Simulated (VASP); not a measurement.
# AlP: molecular dynamics at constant energy

AlP, F-43m (no. 216), 8 atoms in the cell. PBE, molecular dynamics; PAW potentials P, Al (PBE set).

Ensemble: NVE; Starting temperature (K): 600.

## Input

INCAR:
```
ALGO = Normal
EDIFF = 1E-6
ENCUT = 260
GGA = PE
IBRION = 0
ISIF = 2
ISMEAR = 0
ISYM = 0
KPAR = 2
LASPH = T
LCHARG = F
LREAL = Auto
LWAVE = F
MDALGO = 2
NELM = 60
NELMIN = 4
NSW = 60
POTIM = 2.0
PREC = Normal
RANDOM_SEED = 157857 0 0
SIGMA = 0.05
SMASS = -3
TEBEG = 600
```

KPOINTS:
```
k-points
0
Monkhorst-Pack
  2 2 2
```

POSCAR:
```
AlP
1.0
    5.4510000000      0.0000000000      0.0000000000
    0.0000000000      5.4510000000      0.0000000000
    0.0000000000      0.0000000000      5.4510000000
P Al
4 4
Direct
    0.2500000000      0.2500000000      0.2500000000
    0.2500000000      0.7500000000      0.7500000000
    0.7500000000      0.2500000000      0.7500000000
    0.7500000000      0.7500000000      0.2500000000
    0.0000000000      0.0000000000      0.0000000000
    0.0000000000      0.5000000000      0.5000000000
    0.5000000000      0.0000000000      0.5000000000
    0.5000000000      0.5000000000      0.0000000000
```

Commands:
```
cat potpaw_PBE.64/P/POTCAR potpaw_PBE.64/Al/POTCAR > POTCAR
mpirun -np 2 vasp_std > vasp.out
```

## Result

- Rise of the mean potential energy above the start (meV/atom): 33.6
- Mean temperature (K): 305
- Standard error of the mean temperature (K): 41.8
- Electronic steps per ionic step after the first: 4.1

Course of the run:

| Time (fs) | Temperature (K) | Potential energy less the first (meV/atom) |
|---|---|---|
| 2 | 600 | 0.0 |
| 12 | 363 | 27.0 |
| 20 | 147 | 51.5 |
| 30 | 260 | 38.6 |
| 38 | 398 | 22.9 |
| 48 | 325 | 31.3 |
| 56 | 131 | 53.3 |
| 66 | 75 | 59.6 |
| 74 | 292 | 35.0 |
| 84 | 444 | 17.7 |
| 92 | 293 | 35.0 |
| 102 | 227 | 42.4 |
| 110 | 388 | 24.1 |
| 120 | 471 | 14.7 |

The mean temperature lies below the starting 600 K, since the atoms start on their sites and part of their kinetic energy turns into potential energy.

REPORT:
```
MDALGO =   2
               SCALING =       0
                 CNEXP =     9.000   14.000
           RANDOM_SEED =            157857                0                0

   original number of atomic DOF:         21
   number of independent constraints:      0
   number of active DOF:                  21

========================================
         MD step No.       1
========================================

  Atomic velocities initialized by STEP_tb

  >Energies
                    E_tot             E_pot             E_kin               EPS                ES
   e_b>   -0.40520830E+02   -0.41063725E+02    0.54289528E+00    0.00000000E+00    0.00000000E+00

  >Temperature
               T_sim     T_inst
   tmprt>    600.000    600.000

  >Thermostat:
           s(n+1) sdot(n+1)      s(n)   sdot(n)        Qs
   s_b>   0.00000   0.00000   0.00000   0.00000  -3.00000

           RANDOM_SEED =            157857               48                0

[... steps left out ...]

========================================
         MD step No.      60
========================================

  >Energies
                    E_tot             E_pot             E_kin               EPS                ES
   e_b>   -0.40519847E+02   -0.40945764E+02    0.42591683E+00    0.00000000E+00    0.00000000E+00

  >Temperature
               T_sim     T_inst
   tmprt>    600.000    470.717

  >Thermostat:
           s(n+1) sdot(n+1)      s(n)   sdot(n)        Qs
   s_b>   0.00000   0.00000   0.00000   0.00000  -3.00000

           RANDOM_SEED =            157857               48                0
```

OSZICAR:
```
N       E                     dE             d eps       ncg     rms          rms(c)
DAV:   1     0.629515713048E+02    0.62952E+02   -0.80686E+03   168   0.699E+02
DAV:   2    -0.367084032314E+02   -0.99660E+02   -0.92804E+02   233   0.141E+02
DAV:   3    -0.424758069997E+02   -0.57674E+01   -0.57253E+01   216   0.356E+01
DAV:   4    -0.425656945540E+02   -0.89888E-01   -0.89865E-01   191   0.538E+00
DAV:   5    -0.425676306909E+02   -0.19361E-02   -0.19360E-02   203   0.733E-01    0.981E+00
DAV:   6    -0.412500779433E+02    0.13176E+01   -0.26487E+00   178   0.627E+00    0.654E+00
DAV:   7    -0.410604045489E+02    0.18967E+00   -0.10456E+00   208   0.408E+00    0.278E+00
DAV:   8    -0.410625707428E+02   -0.21662E-02   -0.74398E-02   203   0.130E+00    0.348E-01
DAV:   9    -0.410630656662E+02   -0.49492E-03   -0.26961E-03   208   0.285E-01    0.154E-01
DAV:  10    -0.410637188602E+02   -0.65319E-03   -0.97275E-04   208   0.177E-01    0.365E-02
DAV:  11    -0.410637201020E+02   -0.12418E-05   -0.51500E-05   232   0.329E-02    0.336E-02
DAV:  12    -0.410637235148E+02   -0.34128E-05   -0.49857E-06   208   0.125E-02    0.159E-02
[... left out ...]
     58 T=   466. E= -.40519968E+02 F= -.40941526E+02 E0= -.40941526E+02  EK= 0.42156E+00 SP= 0.00E+00 SK= 0.00E+00
     59 T=   473. E= -.40519933E+02 F= -.40947699E+02 E0= -.40947699E+02  EK= 0.42777E+00 SP= 0.00E+00 SK= 0.00E+00
[... last step whole ...]
       N       E                     dE             d eps       ncg     rms          rms(c)
DAV:   1    -0.409457358049E+02    0.19629E-02   -0.65678E-04   275   0.842E-01    0.127E-02
DAV:   2    -0.409457634648E+02   -0.27660E-04   -0.28170E-04   203   0.660E-02    0.747E-03
DAV:   3    -0.409457639004E+02   -0.43558E-06   -0.55498E-06   200   0.130E-02    0.490E-03
DAV:   4    -0.409457638711E+02    0.29346E-07   -0.24893E-07   139   0.269E-03
     60 T=   471. E= -.40519847E+02 F= -.40945764E+02 E0= -.40945764E+02  EK= 0.42592E+00 SP= 0.00E+00 SK= 0.00E+00
```

Limits: 120 fs of 8 atoms are too short for converged averages; the cell is only 5.5 Å across, so each atom moves in step with near copies of itself.

VASP 6.6.1 took 86 s on 2 cores (AMD EPYC 7R13 (Zen 3)), a shared host.
